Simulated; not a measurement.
Crystal: EuZn2Sb2.

```xyz
5
Lattice="4.5109 0.0000 0.0000 -2.2554 3.9065 0.0000 0.0000 0.0000 7.5225" Properties=species:S:1:pos:R:3 pbc="T T T"
Eu    0.0000    0.0000    0.0000
Sb    0.0000    2.6043    2.0117
Sb    2.2554    1.3022    5.5108
Zn    0.0000    2.6043    4.8031
Zn    2.2554    1.3022    2.7194
```

The cell is a database's computed one.

Base run:

```yaml
Program: an electronic-structure code
Functional: BLYP
Potentials_or_basis: built-in PAW
Cutoff: 420 eV
Density_cutoff: 1680 eV
k_mesh: 7 × 7 × 4
Occupations: fermi-dirac, width 0.05 eV
Spin: collinear spin, ferromagnetic start
Starting_moments: "[7.0, 0.0, 0.0, 0.0, 0.0] μB"
```

Its results: band gap on the k mesh none (metal or under the smearing width); pressure 4.1 GPa; net moment 6.95 μB per cell; site moments Eu +6.84; Sb -0.02; Zn +0.00 μB; largest force 0.278 eV/Å.

Task: After a change of settings the same cell gave: band gap on the k mesh none (metal or under the smearing width); pressure -4.0 GPa; net moment 6.94 μB per cell; site moments Eu +6.82; Sb -0.02; Zn -0.00 μB; largest force 0.023 eV/Å. Which change was it?
A. functional from BLYP to PBEsol; potentials or basis from built-in PAW to JTH PAW; cutoff from 420 eV to 1950 eV; density cutoff from 1680 eV to 11700 eV
B. functional from BLYP to r2SCAN; cutoff from 420 eV to 500 eV; density cutoff from 1680 eV to 2000 eV
C. functional from BLYP to PBEsol; potentials or basis from built-in PAW to built-in PAW earlier set; cutoff from 420 eV to 660 eV; density cutoff from 1680 eV to 3300 eV; valence electrons from 71 to 99
D. functional from BLYP to LDA

Result: D.

LDA binds more tightly than BLYP, so the same cell stands under less pressure.

Caveats: spin-orbit coupling is left out, which moves the levels of the heavy elements; a cell with one magnetic atom can't hold antiferromagnetic order, which such compounds often take; without U or exact exchange the f levels are misplaced, which can close gaps and shift moments and volumes; the PAW data sets come from PBE, with cores solved anew for the run's functional, which leaves a small shift of forces and pressure; the potentials were made for another functional, which shifts forces and pressure (some runs).

Not every run made on this cell is shown here.

Wall-clock times with 5 atoms in the input: BLYP band structure, 26 s on 2 threads; LDA band structure, 34 s on 2 threads; r2SCAN band structure, 67 s on 2 threads; PBEsol single point (3 runs), 32 s to 5.9 min each on one thread. They ran on various Intel Xeon processors. Launch command of the longest: `dft run input.yaml --threads 1 --pin off --max-ram 3584MiB --backend cpu --events-out ev --progress --plain --runs-dir out`. Each time covers all that its run computed. The hosts were shared, so the times are rough. The program was a development build.
